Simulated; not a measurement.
Theory: DFT r2SCAN, scalar-relativistic, plane waves, PAW. All cells share a 500 eV cutoff and Γ-centred k meshes spaced at most 0.3 Å⁻¹ (0.19 for metals, 2π included).

All energies are static (0 K, no zero-point motion). The comparison covers the computed candidates alone. The k mesh leaves about 4 meV/atom of noise in metals. No run is spin-polarised.

4 distinct structures were compared, and only named types are asked about.

Question: Which is lower for Sc₂Al, the Ni2In or the cubic Laves (C15) structure, and by how much?

Answer: The Ni2In structure, by 610 meV/atom. It takes 21.3 Å³/atom against 22.1.

Timing: 8 of the runs behind this (r2SCAN cell relaxation) needed 18 s to 21 min of wall time each (median 1.9 min), on 1 to 2 threads of various Arm Neoverse and Intel Xeon processors (where recorded). Some shared hosts; development build.
